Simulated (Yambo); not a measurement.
# AlP (F-43m) in Yambo: notebook, part 2 of 3

Yambo 5.3.0.

## (3) Hartree-Fock levels, LDA

hf2.in

```
rim_cut
HF_and_locXC
RandQpts= 1000000
RandGvec= 50 RL
EXXRLvcs= 48 Ry
VXCRLvcs= 48 Ry
% QPkrange
 1 | 16 | 2 | 6 |
%
```

scf.in

```
&CONTROL
  calculation = 'scf'
  prefix = 'pwscf'
  outdir = './tmp'
  pseudo_dir = './pseudo'
/
&SYSTEM
  ibrav = 0
  nat = 2
  ntyp = 2
  ecutwfc = 48
  nbnd = 9
  occupations = 'smearing'
  smearing = 'fd'
  degauss = 0.00367493
  force_symmorphic = .true.
/
&ELECTRONS
  conv_thr = 4d-10
  electron_maxstep = 120
  mixing_beta = 0.5
/
ATOMIC_SPECIES
P     30.9738 P.upf
Al    26.9815 Al.upf
CELL_PARAMETERS bohr
   0.0000000000    5.1504485527    5.1504485527
   5.1504485527    0.0000000000    5.1504485527
   5.1504485527    5.1504485527    0.0000000000
ATOMIC_POSITIONS bohr
P      7.7256728290    7.7256728290    7.7256728290
Al     0.0000000000    0.0000000000    0.0000000000
K_POINTS automatic
8 8 8 0 0 0
```

nscf.in

```
&CONTROL
  calculation = 'nscf'
  prefix = 'pwscf'
  outdir = './tmp'
  pseudo_dir = './pseudo'
/
&SYSTEM
  ibrav = 0
  nat = 2
  ntyp = 2
  ecutwfc = 48
  nbnd = 154
  occupations = 'fixed'
  force_symmorphic = .true.
/
&ELECTRONS
  conv_thr = 1d-08
  diago_full_acc = .true.
  diago_thr_init = 1d-06
/
ATOMIC_SPECIES
P     30.9738 P.upf
Al    26.9815 Al.upf
CELL_PARAMETERS bohr
   0.0000000000    5.1504485527    5.1504485527
   5.1504485527    0.0000000000    5.1504485527
   5.1504485527    5.1504485527    0.0000000000
ATOMIC_POSITIONS bohr
P      7.7256728290    7.7256728290    7.7256728290
Al     0.0000000000    0.0000000000    0.0000000000
K_POINTS automatic
6 6 6 0 0 0
```

Potentials or basis: PseudoDojo 0.4.1 SR LDA standard.

Started as:

```
OMP_NUM_THREADS=1 pw.x -in scf.in > scf.out
OMP_NUM_THREADS=1 pw.x -in nscf.in > nscf.out
cd tmp/pwscf.save; p2y; mv SAVE ../..; cd ../..
OMP_NUM_THREADS=1 yambo
mkdir -p hf2; ln -s $PWD/g0w00/ndb.RIM hf2/
OMP_NUM_THREADS=1 yambo -F hf2.in -J hf2 -C hf2_out
```

Yambo's report:

```text
[... sections 02.01 to 02.04 as in the set-up run ...]

  [02.05] Energies & Occupations
  ==============================

  [X] === General ===
  [X] Electronic Temperature                        :  0.000000  0.000000 [eV K]
  [X] Bosonic    Temperature                        :  0.000000  0.000000 [eV K]
  [X] Finite Temperature mode                       : no
  [X] El. density                                   :  0.19757E+24 [cm-3]
  [X] Fermi Level                                   :  4.885257 [eV]

  [X] === Gaps and Widths ===
  [X] Conduction Band Min                           :  1.444978 [eV]
  [X] Valence Band Max                              :  0.000000 [eV]
  [X] Filled Bands                                  :   4
  [X] Empty Bands                                   :    5  154
  [X] Direct Gap                                    :  3.131369 [eV]
  [X] Direct Gap localized at k                     :  1
  [X] Indirect Gap                                  :  1.444978 [eV]
  [X] Indirect Gap between kpts                     :   1  13
  [X] Last valence band width                       :  2.714808 [eV]
  [X] 1st conduction band width                     :  2.796271 [eV]

 [03] Transferred momenta grid and indexing
 ==========================================

 IBZ Q-points                                      :  16
 BZ  Q-points                                      :  216

 K/Q-points units:
 rlu = crystal or reduced units; cc = cartesian coordinates; iku = interal k-units

[... 50 lines left out ...]
  RL vectors                                       :  2085 [WF]
  Fragmentation                                    : no
  Electronic Temperature                           :  0.000000 [K]
  Bosonic    Temperature                           :  0.000000 [K]
  Green`s function   wavefunctions                 : Slater exchange(X)+Perdew & Wang(C)
  Total number of QP states                        :   80
  Exchange RL vectors                              :  1591
  Exchange summation bands                         :   4
  RIM RL components                                :   51
  RIM random points                                :  1000000

 [xc] E_xc :  -2.484198 [Ha]
      E_xc :  -4.968396 [Ry]

  Local XC kind (lXC) : Slater exchange(X)+Perdew & Wang(C)
  Non-Local XC kind (nlXC) : Hartree-Fock

  Corrections @ K [1] :  [eV]
 <2|nlXC|2> = -13.95762 -0.93680E-17 <2|lXC|2> = -11.80855  0.000000
 <3|nlXC|3> = -13.95762 -0.13785E-16 <3|lXC|3> = -11.80855  0.000000
 <4|nlXC|4> = -13.95762 -0.17542E-16 <4|lXC|4> = -11.80855  0.000000
 <5|nlXC|5> = -5.812183 -0.50669E-17 <5|lXC|5> = -10.18422  0.000000
 <6|nlXC|6> = -5.045616 -0.24034E-17 <6|lXC|6> = -9.604871  0.000000
[... 99 lines left out ...]
  Corrections @ K [16] :  [eV]
 <2|nlXC|2> = -14.67778 -0.89359E-17 <2|lXC|2> = -10.34238 -0.18882E-15
 <3|nlXC|3> = -13.70756  0.15635E-17 <3|lXC|3> = -10.47568  0.000000
 <4|nlXC|4> = -13.35496  0.68974E-17 <4|lXC|4> = -10.34387  0.000000
 <5|nlXC|5> = -5.109519  0.21912E-17 <5|lXC|5> = -9.234122  0.000000
 <6|nlXC|6> = -5.211146 -0.10923E-17 <6|lXC|6> = -9.695014 -0.47204E-16

  [05.01] Hartree-Fock occupations report
  =======================================

  [Hartree-Fock] === General ===
  [Hartree-Fock] Electronic Temperature             :  0.000000  0.000000 [eV K]
  [Hartree-Fock] Bosonic    Temperature             :  0.000000  0.000000 [eV K]
  [Hartree-Fock] Finite Temperature mode            : no
  [Hartree-Fock] El. density                        :  0.19757E+24 [cm-3]
  [Hartree-Fock] Fermi Level                        :  4.885257 [eV]

  [Hartree-Fock] === Gaps and Widths ===
  [Hartree-Fock] Conduction Band Min                :  5.228285 [eV]
  [Hartree-Fock] Valence Band Max                   : -2.149071 [eV]
  [Hartree-Fock] Filled Bands                       :   4
  [Hartree-Fock] Empty Bands                        :    5  154
  [Hartree-Fock] Direct Gap                         :  9.652479 [eV]
  [Hartree-Fock] Direct Gap localized at k          :  1
  [Hartree-Fock] Indirect Gap                       :  7.377356 [eV]
  [Hartree-Fock] Indirect Gap between kpts          :   1  13
  [Hartree-Fock] Last valence band width            :  3.576828 [eV]
  [Hartree-Fock] 1st conduction band width          :  3.632586 [eV]
```

Hardware: 1 thread of AMD EPYC 7R43 (Zen 3), shared host.

Results:

| Property | Result |
| --- | --- |
| Band gap on the k mesh, mean-field level | 1.44 eV, indirect (least direct gap 3.13 eV) |
| Quasiparticle gap | 7.38 eV |
| Least direct quasiparticle gap | 9.65 eV |
| Quasiparticle gap at Γ | 9.65 eV |
| Band gap of the same states before the correction | 1.44 eV |

Quasiparticle terms (eV):
| k point | band | Kohn-Sham level | Vxc | Σx | Σc | Z | result |
| --- | --- | --- | --- | --- | --- | --- | --- |
| (0.000, 0.000, 0.000) | 2 | 0.00 | -11.81 | -13.96 | - | - | -2.15 |
| (0.000, 0.000, 0.000) | 3 | 0.00 | -11.81 | -13.96 | - | - | -2.15 |
| (0.000, 0.000, 0.000) | 4 | 0.00 | -11.81 | -13.96 | - | - | -2.15 |
| (0.000, 0.000, 0.000) | 5 | 3.13 | -10.18 | -5.81 | - | - | 7.50 |
| (0.000, 0.000, 0.000) | 6 | 4.48 | -9.60 | -5.05 | - | - | 9.04 |
| (0.000, 0.000, 0.167) | 2 | -1.91 | -11.07 | -13.78 | - | - | -4.62 |
| (0.000, 0.000, 0.167) | 3 | -0.25 | -11.67 | -13.90 | - | - | -2.47 |
| (0.000, 0.000, 0.167) | 4 | -0.25 | -11.67 | -13.90 | - | - | -2.47 |
| (0.000, 0.000, 0.167) | 5 | 3.49 | -9.82 | -5.45 | - | - | 7.86 |
| (0.000, 0.000, 0.167) | 6 | 4.92 | -9.71 | -5.00 | - | - | 9.63 |
| (0.000, 0.000, 0.333) | 2 | -4.39 | -10.43 | -14.40 | - | - | -8.36 |
| (0.000, 0.000, 0.333) | 3 | -0.62 | -11.54 | -13.94 | - | - | -3.02 |
| (0.000, 0.000, 0.333) | 4 | -0.62 | -11.54 | -13.94 | - | - | -3.02 |
| (0.000, 0.000, 0.333) | 5 | 2.92 | -9.69 | -5.50 | - | - | 7.11 |
| (0.000, 0.000, 0.333) | 6 | 4.97 | -9.47 | -4.71 | - | - | 9.73 |
| (0.000, 0.000, -0.500) | 2 | -5.60 | -9.99 | -14.53 | - | - | -10.13 |
| (0.000, 0.000, -0.500) | 3 | -0.77 | -11.51 | -13.99 | - | - | -3.25 |
| (0.000, 0.000, -0.500) | 4 | -0.77 | -11.51 | -13.99 | - | - | -3.25 |
| (0.000, 0.000, -0.500) | 5 | 2.68 | -9.69 | -5.57 | - | - | 6.80 |
| (0.000, 0.000, -0.500) | 6 | 4.74 | -9.32 | -4.62 | - | - | 9.44 |

## (4) Optical spectrum, LDA

optics6.in

```
optics
chi
Chimod= "IP"
% BndsRnXd
 1 | 19 |
%
% LongDrXd
 1 | 1 | 1 |
%
% QpntsRXd
 1 | 1 |
%
% EnRngeXd
 0 | 30 | eV
%
% DmRngeXd
 0.1 | 0.1 | eV
%
ETStpsXd= 200
```

scf.in is that of step 3.

nscf.in is that of step 3.

Potentials or basis: PseudoDojo 0.4.1 SR LDA standard.

Started as:

```
OMP_NUM_THREADS=1 pw.x -in scf.in > scf.out
OMP_NUM_THREADS=1 pw.x -in nscf.in > nscf.out
cd tmp/pwscf.save; p2y; mv SAVE ../..; cd ../..
OMP_NUM_THREADS=1 yambo
OMP_NUM_THREADS=1 yambo -F optics6.in -J optics6 -C optics6_out
```

Yambo's report:

```text
[... sections 02.01 to 02.04 as in the set-up run ...]

  [02.05] Energies & Occupations
  ==============================

  [X] === General ===
  [X] Electronic Temperature                        :  0.000000  0.000000 [eV K]
  [X] Bosonic    Temperature                        :  0.000000  0.000000 [eV K]
  [X] Finite Temperature mode                       : no
  [X] El. density                                   :  0.19757E+24 [cm-3]
  [X] Fermi Level                                   :  4.885257 [eV]

  [X] === Gaps and Widths ===
  [X] Conduction Band Min                           :  1.444978 [eV]
  [X] Valence Band Max                              :  0.000000 [eV]
  [X] Filled Bands                                  :   4
  [X] Empty Bands                                   :    5  154
  [X] Direct Gap                                    :  3.131369 [eV]
  [X] Direct Gap localized at k                     :  1
  [X] Indirect Gap                                  :  1.444978 [eV]
  [X] Indirect Gap between kpts                     :   1  13
  [X] Last valence band width                       :  2.714808 [eV]
  [X] 1st conduction band width                     :  2.796271 [eV]

 [03] Transferred momenta grid and indexing
 ==========================================

 IBZ Q-points                                      :  16
 BZ  Q-points                                      :  216

 K/Q-points units:
 rlu = crystal or reduced units; cc = cartesian coordinates; iku = interal k-units

 Q [ 1]         [rlu]:  0.000000  0.000000  0.000000
 Q [ 2]         [rlu]:  0.73490E-19  0.73490E-19  0.16667
 Q [ 3]         [rlu]:  0.14698E-18  0.14698E-18  0.33333
 Q [ 4]         [rlu]: -0.12730E-16 -0.12730E-16 -0.50000
 Q [ 5]         [rlu]:  0.26707E-17  0.16667      0.16667
 Q [ 6]         [rlu]: -0.49303E-17  0.16667      0.33333
 Q [ 7]         [rlu]: -0.32612E-16  0.16667      0.50000
 Q [ 8]         [rlu]: -0.12730E-16  0.16667     -0.33333
 Q [ 9]         [rlu]: -0.14698E-18  0.16667     -0.16667
 Q [10]         [rlu]:  0.53413E-17  0.33333      0.33333
 Q [11]         [rlu]:  0.25754E-17  0.33333      0.50000
 Q [12]         [rlu]: -0.10302E-16  0.33333     -0.33333
 Q [13]         [rlu]: -0.80120E-17 -0.50000     -0.50000
 Q [14]         [rlu]:  0.166667  0.333333  0.500000
 Q [15]         [rlu]:  0.166667  0.333333 -0.333333
 Q [16]         [rlu]:  0.166667 -0.500000 -0.333333

 [WARNING] [Xd] User bands 1-19 break level degeneracy

 [04] Dipoles
 ============

  [04.01] Setup: observables and procedures
  =========================================

  [WF-Oscillators/G space/Transverse up loader] Normalization (few states)  min/max  :  0.20230E-16   1.0000

  [WR./optics6//ndb.dipoles]------------------------------------------------------
   Brillouin Zone Q/K grids (IBZ/BZ)                :   16  216   16  216
   RL vectors                                       :  2085 [WF]
   Fragmentation                                    : yes
   Electronic Temperature                           :  0.000000 [K]
   Bosonic    Temperature                           :  0.000000 [K]
   DIP band range                                   :   1  19
   DIP band range limits                            :   4   5
   DIP e/h energy range                             : -1.000000 -1.000000 [eV]
   RL vectors in the sum                            :  2085
   [r,Vnl] included                                 : yes
   Bands ordered                                    : yes
   Direct v evaluation                              : no
   Approach used                                    : G-space v
   Dipoles computed                                 : R V P [G-space]
   Wavefunctions                                    : Slater exchange(X)+Perdew & Wang(C)

  [WARNING] [r,Vnl^pseudo] included in position and velocity dipoles.

  [WARNING] In case H contains other non local terms, these are neglected

 [05] Optics
 ===========

 [X-CG] R(p) Tot o/o(of R):    759  12960    100
```

o-optics6.eel_q1_ip:

```text
# Electron Energy Loss @ Q(1):  0.577350269     0.577350269     0.577350269    [q->0 direction]
#
# [ X ] Hartree size                              :  1
# [GEN] GF Energies                               : Slater exchange(X)+Perdew & Wang(C)
# [GEN] Green`s Function                          : T-ordered
#
# [GEN] Gauge                                     : Length
# [GEN] [r,Vnl] included                          : yes
#
#    E[1] [eV]          Im(eel)            Re(eel)
#
        0.000000           0.001960          -0.099151
        0.150754           0.001963          -0.099048
        0.301508           0.001973          -0.098739
        0.452261           0.001990          -0.098223
        0.603015           0.002014          -0.097497
        0.753769           0.002046          -0.096559
[... 192 lines left out ...]
        29.84925           0.016765          -1.421823
        30.00000           0.018203          -1.411660
#
```

o-optics6.eps_q1_ip:

```text
# Absorption @ Q(1):  0.577350269     0.577350269     0.577350269    [q->0 direction]
#
# [ X ] Hartree size                              :  1
# [GEN] GF Energies                               : Slater exchange(X)+Perdew & Wang(C)
# [GEN] Green`s Function                          : T-ordered
#
# [GEN] Gauge                                     : Length
# [GEN] [r,Vnl] included                          : yes
#
#    E[1] [eV]          Im(eps)            Re(eps)
#
        0.000000           0.199299           10.08168
        0.150754           0.200054           10.09213
        0.301508           0.202339           10.12366
        0.452261           0.206221           10.17677
        0.603015           0.211814           10.25235
        0.753769           0.219292           10.35169
[... 192 lines left out ...]
        29.84925           0.008292           0.703225
        30.00000           0.009133           0.708268
#
```

Hardware: 1 thread of AMD EPYC 7R43 (Zen 3), shared host.

Results:

```yaml
Band_gap_on_the_k_mesh_mean-field_level: 1.44 eV, indirect (least direct gap 3.13 eV)
Electronic_dielectric_constant_along_the_field: 10.08
```

Dielectric function (along the field direction of the input):
| energy (eV) | real part | imaginary part |
| --- | --- | --- |
| 0.30 | 10.12 | 0.20 |
| 0.90 | 10.48 | 0.23 |
| 1.51 | 11.29 | 0.30 |
| 2.26 | 13.51 | 0.54 |
| 2.86 | 18.12 | 1.51 |
| 3.62 | 17.37 | 18.43 |
| 4.22 | 13.62 | 26.59 |
| 4.97 | -7.09 | 6.60 |
| 5.58 | -5.26 | 12.67 |
| 6.33 | -1.56 | 8.05 |
| 6.93 | -0.26 | 10.88 |
| 7.69 | -5.90 | 4.39 |
| 8.29 | -3.72 | 2.23 |
| 9.05 | -2.89 | 1.17 |
| 9.65 | -2.04 | 1.17 |
| 10.40 | -2.39 | 1.14 |
| 11.01 | -1.47 | 0.61 |
| 11.76 | -1.07 | 0.33 |
| 12.36 | -0.66 | 0.51 |
| 13.12 | -0.75 | 0.32 |
| 13.72 | -0.63 | 0.43 |
| 14.47 | -0.34 | 0.22 |
| 15.08 | -0.29 | 0.20 |
| 15.83 | -0.12 | 0.22 |
| 16.43 | -0.05 | 0.10 |
| 17.19 | -0.03 | 0.16 |
| 17.79 | 0.09 | 0.17 |
| 18.54 | 0.14 | 0.14 |
| 19.15 | 0.18 | 0.08 |
| 19.90 | 0.28 | 0.07 |

Energy-loss function:
```json
{"energy (eV)": "0.0", "loss": "0.002"}
{"energy (eV)": "1.4", "loss": "0.002"}
{"energy (eV)": "2.6", "loss": "0.003"}
{"energy (eV)": "3.9", "loss": "0.026"}
{"energy (eV)": "5.3", "loss": "0.093"}
{"energy (eV)": "6.5", "loss": "0.113"}
{"energy (eV)": "7.8", "loss": "0.073"}
{"energy (eV)": "9.2", "loss": "0.204"}
{"energy (eV)": "10.4", "loss": "0.163"}
{"energy (eV)": "11.8", "loss": "0.263"}
{"energy (eV)": "13.1", "loss": "0.479"}
{"energy (eV)": "14.3", "loss": "0.690"}
{"energy (eV)": "15.7", "loss": "2.606"}
{"energy (eV)": "16.9", "loss": "4.614"}
{"energy (eV)": "18.2", "loss": "3.545"}
{"energy (eV)": "19.6", "loss": "0.941"}
{"energy (eV)": "20.8", "loss": "0.419"}
{"energy (eV)": "22.2", "loss": "0.269"}
{"energy (eV)": "23.5", "loss": "0.164"}
{"energy (eV)": "24.7", "loss": "0.092"}
{"energy (eV)": "26.1", "loss": "0.057"}
{"energy (eV)": "27.4", "loss": "0.048"}
{"energy (eV)": "28.6", "loss": "0.021"}
{"energy (eV)": "30.0", "loss": "0.018"}
```

Caveat: spectra need much finer meshes, so this one isn't converged; independent-particle spectra lack excitons.

(Continued in part 3 of 3.)
